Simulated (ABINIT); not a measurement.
# Si (P6_3/mmc) in ABINIT: single point with PBE

Aim: the single point of Si with PBE.

Program: ABINIT 10.8.3 (patched build). These are calculated values, not measurements. Logs are shortened: lines on timing, memory, paths and dates and some standing lists are left out, and cuts for length are marked. The log counts tension as positive stress, the text compression.

## (1) The structure

It takes space group P6_3/mmc (No. 194, hexagonal). The conventional cell has a = 3.831 Å, b = 3.831 Å, c = 6.333 Å, α = 90.00°, β = 90.00°, γ = 120.00°. Around Si (site symmetry 3m) lie 4 Si at 2.35 to 2.37 Å.

This isn't the form of Si at room conditions, which is diamond.

## (2) Single point, PBE

File run.abi:

```
# Pseudopotentials
pp_dirpath "./"
pseudos "Si.GGA_PBE-JTH.xml"

# Structure
acell 3*1.0 Angstrom
rprim
     3.8313174605     0.0000000000     0.0000000000
    -1.9156587303     3.3180182508     0.0000000000
     0.0000000000     0.0000000000     6.3326220002
ntypat 1
znucl 14
natom 4
typat 1 1 1 1
xred
     0.6666666667     0.3333333333     0.9369905000
     0.3333333333     0.6666666667     0.4369905000
     0.6666666667     0.3333333333     0.5630095000
     0.3333333333     0.6666666667     0.0630095000

# Plane-wave basis
ecut 15.0
pawecutdg 30.0
pawxcdev 0

# k points
kptopt 1
ngkpt 8 8 4
nshiftk 1
shiftk 0.0 0.0 0.0

# Exchange and correlation
ixc 11

# Bands and occupations
nband 12
occopt 3
tsmear 0.05 eV

# SCF cycle
nstep 100
tolvrs 1.0e-9

# Output
iomode 3
prtwf 0
prtden 0
prteig 0
prtebands 0
enunit 2
```

Potentials or basis: JTH PAW PBE v2.0.

Started as:

```sh
abinit run.abi > log 2>&1
```

run.abo:

```text
.Version 10.8.3 of ABINIT
 Symmetries : space group P6_3/m m c (#194); Bravais hP (primitive hexag.)
================================================================================
 Values of the parameters that define the memory need of the present run
     intxc =       0    ionmov =       0      iscf =      17    lmnmax =       8
     lnmax =       4     mgfft =      45  mpssoang =       2    mqgrid =    3001
     natom =       4  nloc_mem =       2    nspden =       1   nspinor =       1
    nsppol =       1      nsym =      24    n1xccc =       1    ntypat =       1
    occopt =       3   xclevel =       2
       mpw =        1517          nfft =       32805          nkpt =          30
 PAW method is used; the additional fine FFT grid is defined by:
   mgfftf=        60    nfftf =     77760
================================================================================
================================================================================

--------------------------------------------------------------------------------
------------- Echo of variables that govern the present computation ------------
--------------------------------------------------------------------------------
 -outvars: echo values of preprocessed input variables --------
            acell      1.8897261259E+00  1.8897261259E+00  1.8897261259E+00 Bohr
              amu      2.80855000E+01
             ecut      1.50000000E+01 Hartree
           enunit           2
              ixc          11
         kptrlatt        8    0    0      0    8    0      0    0    4
          kptrlen      4.78676850E+01
            natom           4
            nband          12
            ngfft          27      27      45
          ngfftdg          36      36      60
             nkpt          30
            nstep         100
             nsym          24
           ntypat           1
           occopt           3
        pawecutdg      3.00000000E+01 Hartree
         pawxcdev           0
           prtden           0
        prtebands           0
           prteig           0
            prtwf           0
            rprim      3.8313174605E+00  0.0000000000E+00  0.0000000000E+00
                      -1.9156587303E+00  3.3180182508E+00  0.0000000000E+00
                       0.0000000000E+00  0.0000000000E+00  6.3326220002E+00
          spgroup         194
           tolvrs      1.00000000E-09
           tsmear      1.83746611E-03 Hartree
            typat      1  1  1  1
           useylm           1
           xangst      1.9156587302E+00  1.1060060836E+00  5.9336066543E+00
                      -3.3333085900E-11  2.2120121672E+00  2.7672956542E+00
                       1.9156587302E+00  1.1060060836E+00  3.5653263460E+00
                      -3.3333085900E-11  2.2120121672E+00  3.9901534592E-01
            xcart      3.6200703508E+00  2.0900485916E+00  1.1212891515E+01
                      -6.2990403282E-11  4.1800971832E+00  5.2294308958E+00
                       3.6200703508E+00  2.0900485916E+00  6.7374903435E+00
                      -6.2990403282E-11  4.1800971832E+00  7.5402972383E-01
             xred      6.6666666667E-01  3.3333333333E-01  9.3699050000E-01
                       3.3333333333E-01  6.6666666667E-01  4.3699050000E-01
                       6.6666666667E-01  3.3333333333E-01  5.6300950000E-01
                       3.3333333333E-01  6.6666666667E-01  6.3009500000E-02
            znucl       14.00000

================================================================================

 chkinp: Checking input parameters for consistency.

================================================================================
== DATASET  1 ==================================================================

--- !DatasetInfo
iteration_state: {dtset: 1, }
dimensions: {natom: 4, nkpt: 30, mband: 12, nsppol: 1, nspinor: 1, nspden: 1, mpw: 1517, }
cutoff_energies: {ecut:  15.0, pawecutdg:  30.0, }
electrons: {nelect:   1.60000000E+01, charge:   0.00000000E+00, occopt:   3.00000000E+00, tsmear:   1.83746611E-03, }
meta: {optdriver: 0, ionmov: 0, optcell: 0, iscf: 17, paral_kgb: 0, }
...

 Exchange-correlation functional for the present dataset will be:
  GGA: Perdew-Burke-Ernzerhof functional - ixc=11
  J.P.Perdew, K.Burke, M.Ernzerhof, PRL 77, 3865 (1996)

 Real(R)+Recip(G) space primitive vectors, cartesian coordinates (Bohr,Bohr^-1):
 R(1)=  7.2401407  0.0000000  0.0000000  G(1)=  0.1381189  0.0797430  0.0000000
 R(2)= -3.6200704  6.2701458  0.0000000  G(2)=  0.0000000  0.1594859  0.0000000
 R(3)=  0.0000000  0.0000000 11.9669212  G(3)=  0.0000000  0.0000000  0.0835637
 Unit cell volume ucvol=  5.4325918E+02 bohr^3
 Angles (23,13,12)=  9.00000000E+01  9.00000000E+01  1.20000000E+02 degrees

 Coarse grid specifications (used for wave-functions):

 getcut: wavevector=  0.0000  0.0000  0.0000  ngfft=  27  27  45
         ecut(hartree)=     15.000   => boxcut(ratio)=   2.06179

 Fine grid specifications (used for densities):

 getcut: wavevector=  0.0000  0.0000  0.0000  ngfft=  36  36  60
         ecut(hartree)=     30.000   => boxcut(ratio)=   2.01665

--- Pseudopotential description ------------------------------------------------
- pspini: atom type   1  psp file is ./Si.GGA_PBE-JTH.xml
 Pseudopotential format is: paw10
 basis_size (lnmax)=  4 (lmn_size=  8), orbitals=   0   0   1   1
 Spheres core radius: rc_sph= 1.90944987
 Shapefunction is BESSEL type: shapef(r,l)=aa(1,l)*jl(q(1,l)*r)+aa(2,l)*jl(q(2,l)*r)
 Radius for shape functions =  1.60149249
 Compensation charge density is not taken into account in XC energy/potential

   3.02865868E+02                                ecore*ucvol(ha*bohr**3)
--------------------------------------------------------------------------------

[... 7 lines left out ...]

     iter   Etot(hartree)      deltaE(h)  residm     nres2
 ETOT  1  -15.933928065121    -1.593E+01 6.146E-02 3.496E+00
 ETOT  2  -15.946607750510    -1.268E-02 4.494E-03 6.202E-01
 ETOT  3  -15.944347616186     2.260E-03 1.736E-03 1.103E-02
 ETOT  4  -15.944565340760    -2.177E-04 2.920E-04 3.863E-03
 ETOT  5  -15.944685314176    -1.200E-04 2.126E-04 9.388E-05
 ETOT  6  -15.944693739160    -8.425E-06 7.187E-05 1.659E-05
 ETOT  7  -15.944695592013    -1.853E-06 5.259E-05 2.866E-06
 ETOT  8  -15.944695889463    -2.975E-07 2.208E-05 1.115E-07
 ETOT  9  -15.944695985831    -9.637E-08 1.490E-05 6.787E-08
 ETOT 10  -15.944696013919    -2.809E-08 6.203E-06 2.663E-09
 ETOT 11  -15.944696023349    -9.429E-09 4.087E-06 5.292E-09
 ETOT 12  -15.944696026398    -3.049E-09 1.706E-06 8.908E-10

 At SCF step   12       nres2   =  8.91E-10 < tolvrs=  1.00E-09 =>converged.

 Cartesian components of stress tensor (hartree/bohr^3)
  sigma(1 1)= -4.55991750E-05  sigma(3 2)=  0.00000000E+00
  sigma(2 2)= -4.55991750E-05  sigma(3 1)=  0.00000000E+00
  sigma(3 3)= -4.53696692E-05  sigma(2 1)=  1.47768238E-14

--- !ResultsGS
iteration_state: {dtset: 1, }
comment   : Summary of ground state results
lattice_vectors:
- [  7.2401407,   0.0000000,   0.0000000, ]
- [ -3.6200704,   6.2701458,   0.0000000, ]
- [  0.0000000,   0.0000000,  11.9669212, ]
lattice_lengths: [   7.24014,    7.24014,   11.96692, ]
lattice_angles: [ 90.000,  90.000, 120.000, ] # degrees, (23, 13, 12)
lattice_volume:   5.4325918E+02
convergence: {deltae: -3.049E-09, res2:  8.908E-10, residm:  1.706E-06, diffor: null, }
etotal    :  -1.59446960E+01
entropy   :   0.00000000E+00
fermie    :   2.09743756E-01
cartesian_stress_tensor: # hartree/bohr^3
- [ -4.55991750E-05,   1.47768238E-14,   0.00000000E+00, ]
- [  1.47768238E-14,  -4.55991750E-05,   0.00000000E+00, ]
- [  0.00000000E+00,   0.00000000E+00,  -4.53696692E-05, ]
pressure_GPa:   1.3393E+00
xred      :
- [  6.6667E-01,   3.3333E-01,   9.3699E-01, Si]
- [  3.3333E-01,   6.6667E-01,   4.3699E-01, Si]
- [  6.6667E-01,   3.3333E-01,   5.6301E-01, Si]
- [  3.3333E-01,   6.6667E-01,   6.3010E-02, Si]
cartesian_forces: # hartree/bohr
- [ -1.30166784E-28,  -1.82511581E-28,   1.62715751E-04, ]
- [  1.11571529E-28,   3.00607310E-28,   1.62715751E-04, ]
- [ -3.71905096E-29,  -1.28831704E-28,  -1.62715751E-04, ]
- [  5.57857644E-29,   1.07359754E-29,  -1.62715751E-04, ]
force_length_stats: {min:   1.62715751E-04, max:   1.62715751E-04, mean:   1.62715751E-04, }
...

 Integrated electronic density in atomic spheres:
 ------------------------------------------------
 Atom  Sphere_radius  Integrated_density
    1        1.90945          1.54111641
    2        1.90945          1.54111641
    3        1.90945          1.54111641
    4        1.90945          1.54111641

================================================================================

 ----iterations are completed or convergence reached----

 Mean square residual over all n,k,spin=   95.261E-10; max=  17.057E-07
 reduced coordinates (array xred) for    4 atoms
       0.666666666667      0.333333333333      0.936990500000
       0.333333333333      0.666666666667      0.436990500000
       0.666666666667      0.333333333333      0.563009500000
       0.333333333333      0.666666666667      0.063009500000
 rms dE/dt=  1.1242E-03; max dE/dt=  1.9472E-03; dE/dt below (all hartree)
    1       0.000000000000      0.000000000000     -0.001947206572
    2      -0.000000000000     -0.000000000000     -0.001947206572
    3       0.000000000000      0.000000000000      0.001947206572
    4       0.000000000000      0.000000000000      0.001947206572

 cartesian coordinates (angstrom) at end:
    1      1.91565873023333     1.10600608360000     5.93360665427840
    2     -0.00000000003333     2.21201216720000     2.76729565417840
    3      1.91565873023333     1.10600608360000     3.56532634602160
    4     -0.00000000003333     2.21201216720000     0.39901534592160

 cartesian forces (hartree/bohr) at end:
    1     -0.00000000000000    -0.00000000000000     0.00016271575063
    2      0.00000000000000     0.00000000000000     0.00016271575063
    3     -0.00000000000000    -0.00000000000000    -0.00016271575063
    4      0.00000000000000     0.00000000000000    -0.00016271575063
 frms,max,avg= 9.3943982E-05 1.6271575E-04   0.000E+00  0.000E+00  0.000E+00 h/b

 cartesian forces (eV/Angstrom) at end:
    1     -0.00000000000000    -0.00000000000000     0.00836718031400
    2      0.00000000000000     0.00000000000000     0.00836718031400
    3     -0.00000000000000    -0.00000000000000    -0.00836718031400
    4      0.00000000000000     0.00000000000000    -0.00836718031400
 frms,max,avg= 4.8307938E-03 8.3671803E-03   0.000E+00  0.000E+00  0.000E+00 e/A
 length scales=  1.889726125908  1.889726125908  1.889726125908 bohr
              =  1.000000000000  1.000000000000  1.000000000000 angstroms
 Fermi (or HOMO) energy (hartree) =   0.20974   Average Vxc (hartree)=  -0.34734
 Eigenvalues (hartree) for nkpt=  30  k points:
 kpt#   1, nband= 12, wtk=  0.00391, kpt=  0.0000  0.0000  0.0000 (reduced coord)
  -0.24621   -0.16234   -0.06322    0.14628    0.14628    0.18938    0.20230    0.20230
   0.24040    0.27632    0.27632    0.28859
      occupation numbers for kpt#   1
   2.00000    2.00000    2.00000    2.00000    2.00000    1.99997    1.96585    1.96585
   0.00000    0.00000    0.00000    0.00000
 prteigrs : prtvol=0 or 1, do not print more k-points.

 Fermi (or HOMO) energy (eV) =   5.70742   Average Vxc (eV)=  -9.45171
 Eigenvalues (   eV  ) for nkpt=  30  k points:
 kpt#   1, nband= 12, wtk=  0.00391, kpt=  0.0000  0.0000  0.0000 (reduced coord)
  -6.69982   -4.41742   -1.72042    3.98036    3.98036    5.15343    5.50478    5.50478
   6.54160    7.51892    7.51892    7.85283
 prteigrs : prtvol=0 or 1, do not print more k-points.

--- !EnergyTerms
iteration_state     : {dtset: 1, }
comment             : Components of total free energy in Hartree
kinetic             :  6.01969023734347E+00
hartree             :  1.12196628569366E+00
xc                  : -9.54719898670595E+00
Ewald energy        : -1.67450768243342E+01
psp_core            :  5.57497925083075E-01
local_psp           : -4.73442686586063E+00
PAW spherical_terms :  7.38284873906575E+00
internal            : -1.59446994897149E+01
'-kT*entropy'       : -5.52365240251636E-06
total_energy        : -1.59447050133673E+01
total_energy_eV     : -4.33877526696967E+02
...

--- !EnergyTermsDC
iteration_state     : {dtset: 1, }
comment             : '"Double-counting" decomposition of free energy'
band_energy         :  1.13467440499362E-01
Ewald energy        : -1.67450768243342E+01
psp_core            :  5.57497925083075E-01
xc_dc               : -3.86862854594285E+00
PAW spherical_terms :  3.99804950194901E+00
internal            : -1.59446905027457E+01
'-kT*entropy'       : -5.52365240251636E-06
total_energy_dc     : -1.59446960263981E+01
total_energy_dc_eV  : -4.33877282149076E+02
...

--- !EnergyTermsWithPAWCore
iteration_state     : {dtset: 1, }
comment             : 'Components of total free energy, including PAW core contributions'
Total energy        : -1.16014135141366E+03
Total energy DC     : -1.16014134242669E+03
Total energy (eV)   : -3.15690544132515E+04
Total energy DC (eV): -3.15690541687036E+04
...

 Cartesian components of stress tensor (hartree/bohr^3)
  sigma(1 1)= -4.55991750E-05  sigma(3 2)=  0.00000000E+00
  sigma(2 2)= -4.55991750E-05  sigma(3 1)=  0.00000000E+00
  sigma(3 3)= -4.53696692E-05  sigma(2 1)=  1.47768238E-14

-Cartesian components of stress tensor (GPa)         [Pressure=  1.3393E+00 GPa]
- sigma(1 1)= -1.34157405E+00  sigma(3 2)=  0.00000000E+00
- sigma(2 2)= -1.34157405E+00  sigma(3 1)=  0.00000000E+00
- sigma(3 3)= -1.33482175E+00  sigma(2 1)=  4.34749166E-10

== END DATASET(S) ==============================================================
================================================================================

 -outvars: echo values of variables after computation  --------
            acell      1.8897261259E+00  1.8897261259E+00  1.8897261259E+00 Bohr
           etotal     -1.5944696026E+01
            fcart     -1.3016678362E-28 -1.8251158122E-28  1.6271575063E-04
                       1.1157152882E-28  3.0060731025E-28  1.6271575063E-04
                      -3.7190509606E-29 -1.2883170439E-28 -1.6271575063E-04
                       5.5785764409E-29  1.0735975367E-29 -1.6271575063E-04
            rprim      3.8313174605E+00  0.0000000000E+00  0.0000000000E+00
                      -1.9156587303E+00  3.3180182508E+00  0.0000000000E+00
                       0.0000000000E+00  0.0000000000E+00  6.3326220002E+00
           strten     -4.5599174975E-05 -4.5599175001E-05 -4.5369669177E-05
                       0.0000000000E+00  0.0000000000E+00  1.4776823792E-14
           xangst      1.9156587302E+00  1.1060060836E+00  5.9336066543E+00
                      -3.3333085900E-11  2.2120121672E+00  2.7672956542E+00
                       1.9156587302E+00  1.1060060836E+00  3.5653263460E+00
                      -3.3333085900E-11  2.2120121672E+00  3.9901534592E-01
             xred      6.6666666667E-01  3.3333333333E-01  9.3699050000E-01
                       3.3333333333E-01  6.6666666667E-01  4.3699050000E-01
                       6.6666666667E-01  3.3333333333E-01  5.6300950000E-01
                       3.3333333333E-01  6.6666666667E-01  6.3009500000E-02
 Calculation completed.
```

It took 21 s on 1 thread of Arm Neoverse V1, shared host; peak memory 0.1 GiB.

What came out:

| Item | Value |
| --- | --- |
| Free energy | -433.8773 eV |
| Pressure | 1.3 GPa |
| Largest force | 0.008 eV/Å |
| Band gap on the k mesh | 0.43 eV, indirect (least direct gap 1.04 eV) |
| Valence electrons inside the program's atomic spheres | Si 1.54 (radii [1.0104] Å) |

Forces in eV/Å, atoms in the order of the input:
```
Si   0.000  0.000  0.008
Si   0.000  0.000  0.008
Si   0.000  0.000 -0.008
Si   0.000  0.000 -0.008
```

Levels at points of the mesh, in eV from the valence-band top:
```
           k point  band 4  band 5  band 6  band 7  band 8  band 9  band 10  band 11  band 12
(0.00, 0.00, 0.00)   -1.52   -1.52   -0.35    0.00    0.00    1.04     2.01     2.01     2.35
(0.50, 0.00, 0.00)   -5.99   -4.67   -3.06   -2.99   -1.45    0.43     2.36     3.02     3.15
(0.00, 0.00, 0.50)   -4.24   -0.93   -0.93   -0.93   -0.93    1.81     1.81     3.00     3.00
(0.50, 0.00, 0.50)   -7.27   -2.46   -2.46   -2.43   -2.43    0.93     0.93     1.69     1.69
```

A k mesh can miss the band edges.
